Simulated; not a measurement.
# NbRh (P4/mmm) under several functionals

Plane-wave DFT with scalar-relativistic PAW potentials. The same structure was relaxed (cell and atoms, symmetry kept) in separate runs at each level. No spin polarisation.

```tsv
level	cutoff (eV)	k mesh	V (Å³/atom)	a (Å)	c (Å)	B0 (GPa)
LDA	420	14×14×12	15.015	2.806	3.813	–
PBEsol	420	14×14×12	15.326	2.827	3.834	241
PBE+D3(BJ)	420	14×14×12	15.359	2.828	3.841	–
r2SCAN	500	14×14×12	15.629	2.849	3.851	234
```

Question: Where does PBE (420 eV, k mesh 14×14×12) fall?

Answer: V (Å³/atom) 15.876, a (Å) 2.863, c (Å) 3.874, B0 (GPa) 219. Its volume is the largest of the set. The usual order of volumes, LDA < PBEsol < PBE, holds here (15.015, 15.326, 15.876 Å³/atom). As a rule LDA overbinds; PBEsol, built on the gradient expansion of slowly varying densities, lies between LDA and PBE; PBE's stronger gradient term for exchange weakens bonds. Adding D3 to PBE changes the volume by -3.3 %; the term is attractive, so it pulls cells in. In metals the pairwise form ignores screening by the conduction electrons, so it can pull in too far. r2SCAN lies 1.6 % under PBE in volume. B0 goes from 241.5 to 219.4 GPa as the volume grows by 3.6 %; on one curve with B' = 4.4 the volume alone, B ∝ V^(−B'), would give 207.1 GPa, and the rest of the difference is the functional's own stiffness.

Timing: 26 of the runs behind this (inputs of 2 atoms) needed 21 s to 1.7 min of wall time each (median 36 s), on one thread of various AMD EPYC, Arm Neoverse and Intel Xeon processors. Of these: PBEsol fixed-volume relaxation (7 runs), 32 to 39 s each; r2SCAN cell relaxation, 1.7 min. The times give a sense of scale, and aren't a controlled comparison. The hosts were shared, and the program was a development build.
